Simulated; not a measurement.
A surface is cut from this relaxed crystal of AlGaP2:

```yaml
crystal:
  lattice:
    - [3.89608, 0.00000, 0.00000]
    - [0.00000, 3.89608, 0.00000]
    - [0.00000, 0.00000, 5.50200]
  atoms:
    - { symbol: Al, position: [0.50000, 0.50000, 0.50000] }
    - { symbol: Ga, position: [0.00000, 0.00000, 0.00000] }
    - { symbol: P, position: [0.00000, 0.50000, 0.25116] }
    - { symbol: P, position: [0.50000, 0.00000, 0.74884] }
```

Miller indices refer to the conventional cell of P-4m2 (No. 115), a = 3.896 Å, b = 3.896 Å, c = 5.502 Å, α = 90.00°, β = 90.00°, γ = 90.00°. The bulk's gap is 1.63 eV.

The (100) slab of 5 planes, 7.8 Å thick with 15 Å of vacuum as cut; outer planes GaP (top) and GaP (bottom).

Level of theory: DFT PBE, scalar-relativistic, plane waves, PAW. Settings: cutoff 420 eV, Γ-centred mesh 7×5×1 on the computed 10-atom cell, Gaussian smearing of 0.05 eV; no spin polarisation. A dipole correction removes the field between periodic images along c.

The slab isn't stoichiometric (Al2Ga3P5), so its surface energy depends on the chemical potentials and isn't given.

With the atoms at the bulk's places:

```
Gap of the slab on the mesh : 0.32 eV
```

Q: What changes when all atoms relax within this surface cell and its symmetry?

A: The energy falls by 0.550 J/m² a face, and the largest move is 0.53 Å.

```json
{
  "Gap of the slab on the mesh": "1.20 eV"
}
```

```json
{"plane (bottom to top)": "1", "atoms": "GaP", "spacing to next, bulk (Å)": "1.948", "relaxed (Å)": "1.787", "change (%)": "-8.2", "rumpling (Å)": "0.628"}
{"plane (bottom to top)": "2", "atoms": "AlP", "spacing to next, bulk (Å)": "1.948", "relaxed (Å)": "1.979", "change (%)": "+1.6", "rumpling (Å)": "0.075"}
{"plane (bottom to top)": "3", "atoms": "GaP", "spacing to next, bulk (Å)": "1.948", "relaxed (Å)": "1.979", "change (%)": "+1.6", "rumpling (Å)": "0.000"}
{"plane (bottom to top)": "4", "atoms": "AlP", "spacing to next, bulk (Å)": "1.948", "relaxed (Å)": "1.787", "change (%)": "-8.3", "rumpling (Å)": "0.075"}
{"plane (bottom to top)": "5", "atoms": "GaP", "spacing to next, bulk (Å)": "", "relaxed (Å)": "", "change (%)": "", "rumpling (Å)": "0.628"}
```

An odd mesh misses points on the zone edge, so a gap read on it can be too wide. Gaps are read on the k points sampled, so a band crossing between them can be missed.

Time and hardware: 6 of the runs behind this took 1.9 s to 4.4 min of wall time each (median 20 s), on one thread of AMD EPYC 9R45 (Zen 5) or Intel Xeon at 2.7 GHz (where recorded). Of these: PBE cell relaxation (4 atoms), 13 s; PBE single point (10 atoms), 51 s; PBE relaxation (10 atoms), 4.4 min. Launch command of the longest: `dft run input.yaml --threads 1 --pin off --max-ram 2560MiB --backend cpu --events-out ev --progress --plain --runs-dir out`. This isn't a like-for-like benchmark. Some hosts were shared, and the program was a development build.
